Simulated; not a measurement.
A run of the program:

File input.yaml:

```yaml
crystal:
  lattice:
    - [2.1583991894, 1.246152353, 8.2915284248]
    - [-2.1583991894, 1.246152353, 8.2915284248]
    - [0.0, -2.492304706, 8.2915284248]
  atoms:
    - { symbol: Bi, position: [0.607435, 0.607435, 0.607435] }
    - { symbol: Te, position: [0.19482, 0.19482, 0.19482] }
    - { symbol: Te, position: [0.022723, 0.022723, 0.022723] }
    - { symbol: Te, position: [0.776523, 0.776523, 0.776523] }
hamiltonian:
  xc:
    exchange: pbe
    correlation: pbe
    exx: { coeff: 0.1, omega: 0.2078699 }
  pseudopotentials: { kind: paw }
kpoints:
  mp_grid: { grid: [4, 4, 4] }
scf:
  occupations: { method: fermi_dirac, width: 0.05 }
output:
  forces: true
  stress: true
  eigenvalues: true
  write_density: true
  write_potential: true
  elf: true
  volumetric_format: npy
```

Potentials or basis: built-in PAW.

Command:

```bash
$ dft run input.yaml --threads 2 --pin off --max-ram 5632MiB --backend cpu --events-out ev --progress --plain --runs-dir out
```

Hardware: 2 threads of Arm Neoverse V1, with other jobs on the host.

Q: Estimate the wall time of this run.

A: It took 90 s on 2 threads of Arm Neoverse V1 (shared host), peak memory 2.3 GiB. Counts: scf iterations 22, plane waves 2595, k points 13, bands 38.
